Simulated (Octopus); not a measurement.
Wanted: the native input for an Octopus 16.4 run.

```yaml
Task: single point
Functional: PBEsol
Potentials_or_basis: pseudodojo_pbesol (PseudoDojo 0.4, PBEsol)
Grid_spacing: 0.137 Å
k_mesh: 7 × 7 × 7
Occupations: fermi-dirac, width 0.05 eV
Spin: no spin polarisation
Eigensolver: chebyshev_filter
k-point_symmetries_used: yes
ConvRelDens: 3e-07
ExtraStates: 6
DerivativesOrder: 8
```

TlBr:

```
Tl Br
1.0
     3.98000    0.00000    0.00000
     0.00000    3.98000    0.00000
     0.00000    0.00000    3.98000
Tl Br
1 1
Cartesian
  0.0000 0.0000 0.0000
  1.9900 1.9900 1.9900
```

The input as run:

inp

```
CalculationMode = gs
UnitsOutput = eV_Angstrom
PeriodicDimensions = 3
ExperimentalFeatures = yes
PseudopotentialSet = pseudodojo_pbesol
%LatticeParameters
 1*angstrom | 1*angstrom | 1*angstrom
%
%LatticeVectors
 3.98 | 0 | 0
 0 | 3.98 | 0
 0 | 0 | 3.98
%
%ReducedCoordinates
 "Tl" | 0 | 0 | 0
 "Br" | 0.5 | 0.5 | 0.5
%
%Spacing
 0.13724138*angstrom | 0.13724138*angstrom | 0.13724138*angstrom
%
DerivativesOrder = 8
%KPointsGrid
 7 | 7 | 7
%
KPointsUseSymmetries = yes
XCFunctional = gga_x_pbe_sol + gga_c_pbe_sol
SmearingFunction = fermi_dirac
Smearing = 0.05*eV
ExtraStates = 6
Eigensolver = chebyshev_filter
ConvRelDens = 3e-7
MaximumIter = 120
```

Potentials or basis: pseudodojo_pbesol (PseudoDojo 0.4, PBEsol).

Command:

```console
$ OMP_NUM_THREADS=1 octopus > out.log
```

It gave:

* Band gap on the k mesh: 2.19 eV, direct

Caveat: spin-orbit coupling is left out, which as a rule narrows the gap of such compounds by several tenths of an eV; an odd mesh through Γ misses points on the zone boundary, where band edges often lie.

It took 93 s on 1 thread of Intel(R) Xeon(R) 6975P-C (Granite Rapids) (shared host), peak memory 0.46 GiB.
